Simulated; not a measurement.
HfS2:

```xyz
3
Lattice="3.6397 0.0000 0.0000 -1.8198 3.1520 0.0000 0.0000 0.0000 6.0556" Properties=species:S:1:pos:R:3 pbc="T T T"
Hf    0.0000    0.0000    0.0000
S     0.0000    2.1014    1.4294
S     1.8198    1.0507    4.6262
```

The cell is a database's computed one.

| Quantity | Value |
| --- | --- |
| Program | unnamed code |
| Task | single point |
| Functional | PBE |
| Potentials or basis | all-electron LAPW, scalar-relativistic |
| Cutoff | 255 eV (chosen from the basis error) |
| Basis error allowed | 0.001 eV/atom |
| k mesh | 8 × 8 × 5 |
| Occupations | fermi-dirac, width 0.05 eV |
| Spin | no spin polarisation |

On this cell: pressure 1.9 GPa; largest force 0.221 eV/Å; band gap on the k mesh 1.20 eV, indirect (least direct gap 1.92 eV).

The same run follows on a disturbed copy (atoms moved at random, drawn with an rms of 0.05 Å):

```
CELL_PARAMETERS angstrom
3.63966 0.00000 0.00000
-1.81983 3.15204 0.00000
0.00000 0.00000 6.05556
ATOMIC_POSITIONS crystal
Hf 0.99920 0.97422 0.00743
S 0.33068 0.64862 0.23809
S 0.65334 0.32435 0.75579
```

What changes?

The energy moves by +12.7 meV/atom; pressure 0.4 GPa; largest force 0.948 eV/Å; band gap on the k mesh 1.13 eV, indirect (least direct gap 1.93 eV).

Forces in eV/Å, atoms in the order of the input:
```
Hf  -0.097  0.099 -0.938
S   -0.085  0.010  0.355
S    0.182 -0.109  0.583
```

Stress tensor (GPa, compression positive):
```
 0.53  0.09 -0.88
 0.09  0.50  0.39
-0.88  0.39  0.24
```

Caveats: spin-orbit coupling is left out, which moves the levels of the heavy elements; an odd mesh through Γ misses points on the zone boundary, where band edges often lie; this functional lacks dispersion, which binds the layers, so the pressure and a relaxed spacing across them are unreliable (some runs).

The runs don't all hold the same shells in valence.

Timing: of two timed runs behind this (PBE single point; inputs of 3 atoms), the shorter took 13 s of wall time and the longer 1.8 min, on 2 threads of Arm Neoverse V1. Launch command: `dft run input.yaml --threads 2 --pin off --max-ram 6144MiB --backend cpu --events-out ev --progress --plain --runs-dir out`. The hosts were shared with other jobs. The program was a development build.
